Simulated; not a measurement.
## SnS under changes of volume

One of the cells (24.863 Å³/atom); the others are scaled copies at fixed shape and fractional positions:

```xyz
4
Lattice="2.0740 -5.7400 0.0000 2.0740 5.7400 0.0000 0.0000 0.0000 4.1770" Properties=species:S:1:pos:R:3 pbc="T T T"
Sn    2.0740    4.3624    3.1327
Sn    2.0740   -4.3624    1.0442
S     2.0740    1.7335    3.1327
S     2.0740   -1.7335    1.0442
```

Measurements of this composition are mostly on another form, of space group No. 62.

```yaml
Program: an electronic-structure code
Functional: PBE
Potentials_or_basis: SPMS NC
Cutoff: "544 eV (not typed: the program's choice for these potentials)"
k_mesh: 7 × 7 × 7
Occupations: fermi-dirac, width 0.05 eV
Spin: no spin polarisation
```

| volume (Å³/atom) | energy over the lowest point (meV/atom) | pressure (GPa) | gap on the mesh (eV) | largest force (eV/Å) |
| --- | --- | --- | --- | --- |
| 23.371 | 6.61 | 2.4 | 0.61 | 0.233 |
| 23.869 | ? | ? | ? | ? |
| 24.366 | 0.00 | -0.2 | 0.77 | 0.301 |
| 24.863 | 2.24 | -1.3 | 0.84 | 0.408 |
| 25.360 | 7.69 | -2.2 | 0.91 | 0.508 |
| 25.858 | 16.00 | -3.1 | 0.96 | 0.601 |
| 26.355 | 26.87 | -3.9 | 1.00 | 0.689 |

Question: What does the run at 23.869 Å³/atom give?

Answer: Energy over the lowest point 1.32 meV/atom; pressure 1.0 GPa; gap on the mesh 0.69 eV; largest force 0.186 eV/Å.

Worked out: A Birch-Murnaghan fit of order 3 (a polynomial in V^(-2/3)) to the other rows has its minimum at 24.29 Å³/atom with B0 = V·E''(V) = 57 GPa and B' = 4.4 at fixed shape and positions, which overstates the stiffness. It gives 1.31 meV/atom at 23.869 Å³/atom, against the run's 1.32, and -dE/dV = 1.0 GPa, against 1.0. A parabola through the other rows of the gap, of slope 3.96 eV per unit of ln V there, gives 0.70 eV, against the run's 0.69.

Energies are extrapolated to zero smearing.

Caveats: odd divisions of the mesh miss points on the zone boundary, where band edges often lie, so the gap on the mesh can be too wide; spin-orbit coupling is left out, which moves the levels of the heavy elements; the cell was measured hot, at 905 K.

A mesh can miss the band edges.

Cost: 7 timed runs behind this (PBE single point; inputs of 4 atoms) took 5.5 to 8 s of wall time each (median 7.2 s), on 2 threads of Arm Neoverse V1. Launch command: `dft run input.yaml --threads 2 --pin off --max-ram 5120MiB --backend cpu --events-out ev --progress --plain --runs-dir out`. The hosts were shared with other jobs. The program was a development build.
